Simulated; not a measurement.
**What DFT gives for FeCO₃**

```
Fe C O
1.0
     2.20211    1.27139    4.21375
    -2.20211    1.27139    4.21375
     0.00000   -2.54278    4.21375
Fe C O
2 2 6
Direct
  0.00000 0.00000 0.00000
  0.50000 0.50000 0.50000
  0.25000 0.25000 0.25000
  0.75000 0.75000 0.75000
  0.53960 0.96040 0.25000
  0.25000 0.53960 0.96040
  0.96040 0.25000 0.53960
  0.46040 0.03960 0.75000
  0.75000 0.46040 0.03960
  0.03960 0.75000 0.46040
```

The numbers come from plane-wave PAW DFT: PBE, with U_eff = 2.16 eV on Fe d (all-electron-ortho-atomic projectors), no spin polarisation, 420 eV, 7×7×7 Γ-centred k points, methfessel-paxton occupations (width 0.0183 eV). Nothing was relaxed.

Electronic structure: The gap is 1.67 eV, indirect (the least direct gap found is 1.85 eV). A semilocal functional usually gives too small a gap.
Forces: The largest is on O5 (and as large on other atoms): 0.12 eV/Å, components (-0.12, 0.00, 0.00). It makes 0° with the line to a nearest neighbour, C3 at 1.28 Å, pointing towards it.
Charges: Bader charges in e: Fe +1.29, C +2.23, O -1.17. In the mean C gives up most and O takes most.
Stress: The pressure is 42.5 GPa (compression positive), so with the atoms held at these fractions the cell would first expand. The principal stresses 41.5, 41.5, 44.5 GPa differ, so its shape would change too.
Band edges: Within 0.7 eV of the edges, the states project mainly on Fe d (81 %) and O p (16 %) below the gap and on Fe d (41 %), C p (28 %) and O p (26 %) above it.

Origin: a database entry at a rescaled volume. Caveats: no spin polarisation, so a magnetic state may lie lower; atoms or cell far from equilibrium.

Cost: the run behind this (10 atoms in its input) took 2.2 min of wall time on one thread (processor not recorded). The program was a development build.
